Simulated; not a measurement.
# YSe: the crystal squeezed far

An exercise on one series of results from a longer session: the logs are not shown, and one member is left open.

Method: DFT, PBE, PAW with the program's default frozen-core files, scalar-relativistic.

2 further runs of the same task are left out: 2 that didn't finish.

### The starting structure

Symmetry: Fm-3m, No. 225, cubic system. Conventional cell: a = 5.703 Å, b = 5.703 Å, c = 5.703 Å, α = 90.00°, β = 90.00°, γ = 90.00°. Around Y (site symmetry m-3m) lie 6 Se at 2.85 Å. Around Se (site symmetry m-3m) lie 6 Y at 2.85 Å.

As a file:

```
Y Se
1.0
     0.00000    2.85150    2.85150
     2.85150    0.00000    2.85150
     2.85150    2.85150    0.00000
Y Se
1 1
Cartesian
  2.8515 2.8515 2.8515
  0.0000 0.0000 0.0000
```

Whether this phase is the stable one at these pressures isn't tested.

Atoms are numbered in the order of the input: Y1, Se2.

The first run:

The input, input.yaml:

```yaml
crystal:
  lattice:
    - [0.0, 2.8515, 2.8515]
    - [2.8515, 0.0, 2.8515]
    - [2.8515, 2.8515, 0.0]
  atoms:
    - { symbol: "Y", position: [0.5, 0.5, 0.5] }
    - { symbol: Se, position: [0.0, 0.0, 0.0] }
kpoints:
  mp_grid: { grid: [9, 9, 9] }
scf:
  occupations: { method: fermi_dirac, width: 0.03 }
hamiltonian:
  xc: pbe
  pseudopotentials: { kind: paw }
output:
  forces: true
  stress: true
relax:
  f_tol: 0.01
  max_steps: 30
```

Command:

```sh
dft run input.yaml --threads 1 --pin off --max-ram 2048MiB --backend cpu --events-out ev --progress --plain --runs-dir out
```

Steps of the session up to this table: Atoms relaxed at the given volume, PAW; Volume scaled by 1, PAW; Atoms relaxed at 0.55 of the volume, PAW; Volume scaled by 0.55, PAW; Atoms relaxed at 0.5 of the volume, PAW; Volume scaled by 0.5, PAW; Atoms relaxed at 0.4 of the volume, PAW; Volume scaled by 0.4, PAW.

One table of the session follows, with a row left open; its other results are not shown here.

```
method  volume over the first  volume (Å³/atom)  pressure (GPa)
   PAW                      1            23.186            2.96
   PAW                   0.55                 ?               ?
   PAW                    0.5            11.593          264.81
   PAW                    0.4             9.274          524.18
```

Estimate the missing values for PAW, 0.55.

As computed: volume (Å³/atom): 12.752; pressure (GPa): 189.85. In the column «volume (Å³/atom)» it lies between PAW, 0.5 (11.593) and PAW, 1 (23.186).

Limits of these values: Warnings in the runs' records: stress scf threshold loose, gradients without spin orbit.

Run times: 8 timed runs behind this (inputs of 2 atoms) took 0.65 to 2.4 s of wall time each (median 1.5 s), on one thread of Intel Xeon 6975P-C (Granite Rapids). The hosts were shared, and the program was a development build.
